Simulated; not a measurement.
## Defect calculation, host Ga2O3

All numbers below come from an electronic-structure code, DFT PBE, scalar-relativistic, plane waves, PAW. (420 eV cutoff, 2×2×2 k-mesh, shifted by half a step, Gaussian smearing of 0.01 eV, collinear spin in charge 0 alone)

Host crystal, relaxed:

```
Ga O
1.0
     2.52881    1.46001    4.54087
    -2.52881    1.46001    4.54087
     0.00000   -2.92002    4.54087
Ga O
4 6
Cartesian
  0.0000 0.0000 11.6588
  0.0000 0.0000 8.7751
  0.0000 0.0000 1.9638
  0.0000 0.0000 4.8475
  0.7665 1.5923 5.6761
  0.9957 -1.4600 5.6761
  -1.7623 -0.1323 5.6761
  -0.7665 -1.5923 7.9465
  1.7623 0.1323 7.9465
  -0.9957 1.4600 7.9465
```

Supercell of 40 atoms, rows in host cell vectors: -1 1 1; 1 -1 1; 1 1 -1. Atoms relax at the host's cell, keeping the symmetry that the supercell leaves at the site. The cell is small, so energies carry finite-size errors of tenths of an eV. The host's Kohn–Sham gap is 2.40 eV. Atoms are taken from and returned to the elements' standard states. Charged cells are corrected for image charges with the computed static dielectric tensor (mean 16.4) and aligned with the host's potential at far atoms (alignment terms reach 0.10 eV; the program doubts the alignment in some charges, where it is up to 0.10 eV). No band-filling term is added, and the Fermi level counts from the host's valence band top.

The defect is an interstitial at (0.042, 0.375, 0.708) of the host cell.

| charge | E_f at the valence band top (eV) | over the neutral state (eV) | moment (μB) | largest move (Å) | atoms near the site |
| --- | --- | --- | --- | --- | --- |
| +1 | -1.52 | -4.64 | 0.00 | 1.06 | 1 O at 1.00 Å |
| 0 | 3.12 | 0.00 | 1.00 | 1.77 | 2 Ga at 1.97 Å, 3 O at 2.15 Å, 3 O at 2.16 Å |
| -1 | 5.69 | 2.57 | 0.00 | 1.78 | 2 Ga at 1.70 Å, 6 O at 2.25 Å |

Among the charges computed the stable one is +1 at the valence band top and stays so across the gap. Other sites of the defect weren't tried.

Question: Which element is it? Judge by the nearest distance in charge 0 and covalent radii.
A. H
B. Mo
C. V
D. Y
E. Pb

Answer: A. The nearest neighbour is Ga at 1.97 Å, and the summed covalent radii with Ga are 1.53 Å for H, 2.76 Å for Mo, 2.68 Å for Pb, 2.75 Å for V, 3.12 Å for Y, so H fits best. Bonds can miss such sums by a tenth of an ångström or more.

This form isn't the usual stable structure of the compound.

Timing: 7 of the runs behind this (inputs of 2 to 41 atoms) took 3.1 s to 5.2 min of wall time each (median 39 s), on 1 to 4 threads of Arm Neoverse V2 or Intel Xeon Platinum 8488C (Sapphire Rapids), where recorded. Of these: PBE single point (40 atoms), 3.1 s on 4 threads; PBE relaxation (3 runs, 41 atoms), 79 s to 5.2 min each on 4 threads. Launch command of the longest: `dft run input.yaml --threads 4 --pin off --max-ram 10240MiB --backend cpu --events-out ev --progress --plain --runs-dir out`. Each time covers all that its run computed. Some machines were shared, so the times are rough. The program was a development build.
